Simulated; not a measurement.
## SrMn2P2

Level of theory: DFT, PBE with spin–orbit coupling, two-component spinors; plane waves to 420 eV with PAW datasets, Γ-centred 8×8×4 mesh, 0.05 eV Gaussian smearing; PAW files: the program's generated set soft_2.

```xyz
5
Lattice="3.8429 0.0000 0.0000 -1.9214 3.3280 0.0000 0.0000 0.0000 7.1294" Properties=species:S:1:pos:R:3 pbc="T T T"
Mn    1.9214    1.1093    2.7708
Mn    0.0000    2.2187    4.3586
P     1.9214    1.1093    5.0359
P     0.0000    2.2187    2.0935
Sr    0.0000    0.0000    0.0000
```

The chain of runs began from a structure of the Materials Project database, expanded in volume; all values here are this work's own. Such entries can be computed or ordered models and not known phases.

Magnetic state: ferromagnetic, site spin moments Mn 1.97 μB, along [001] (Cartesian), which lowers the symmetry.

The run above is the reference. The same cell was run again with other input settings; several of them aren't fit for production, so the rows show the settings' effect and aren't properties of the material.

```tsv
keys changed	outcome	ΔE (meV/atom)	P (GPa)	gap on the mesh (eV)	cell moment (μB)	largest force component (eV/Å)	SCF iterations	rough core-seconds	new warnings
none (reference)	converged	0.0	0.0	metal	4.17	0.004	–	–	–
kpoints.mp_grid.grid: [8, 8, 4] → [3, 3, 1]	converged	14.5	0.8	metal	4.47	0.498	23	22	–
scf.mixing.algorithm: "msr1"; scf.mixing.beta: 0.9; scf.mixing.ndim: 4; basis.ecutwfc: 420 → "14.7 Ry"; hamiltonian.xc: "pbe" → "r2scan"	converged	–	14.5	metal	7.49	1.899	19	80	cutoff below recommended
kpoints.mp_grid.grid: [8, 8, 4] → [4, 4, 2]	converged	2.2	-1.1	metal	3.67	0.150	19	40	–
hamiltonian.xc: "pbe" → "rpbe"; hamiltonian.hubbard: {"sites": [{"species": "Mn", "l": "d", "u_eff": 2.0}], "double_counting": "fll"}	converged	–	11.5	metal	6.28	1.262	23	170	filled band counts differ across k points
scf.initial_density.chi_scale: 0.1	converged	0.0	0.0	metal	4.17	0.004	17	120	–
scf.n_extra_bands: 4; scf.initial_density.chi_scale: 0.3	converged	0.0	0.0	metal	4.17	0.004	19	160	–
```

These changes also left energy (to 0.1 meV/atom), pressure, gap, moment and forces as in the reference: basis.ecutrho_ratio: 4 → 9 | scf.mixing.preconditioner: "kerker_dos".

ΔE is the energy with the smearing extrapolated to zero. It is left out where the change alters the Hamiltonian or the spin treatment. The varied runs start from atomic densities (corrected by the program's trained start where that serves), with the default search for lower states unless a row changes it, while the reference went on from a saved state, so a magnet may end in another state whatever the setting.

(1) What happens with these changes: hamiltonian.hubbard: {"sites": [{"species": "Mn", "l": "d", "u_eff": 4.0}], "double_counting": "fll"}?

Answer:

(1) outcome converged, P (GPa) 23.1, gap on the mesh (eV) metal, cell moment (μB) 8.82, largest force component (eV/Å) 3.161, SCF iterations 18, rough core-seconds 170, new warnings filled band counts differ across k points.

Of the reference: Site moments are of spin, integrated over Gaussian weights of 0.5 Å, which gives about a tenth less on f atoms than spheres do. Only parallel moments were tried, so the real magnetic order may be another.

Hardware for the timed runs behind this: 4 threads of Arm Neoverse V2. The hosts were shared, and the program was a development build.
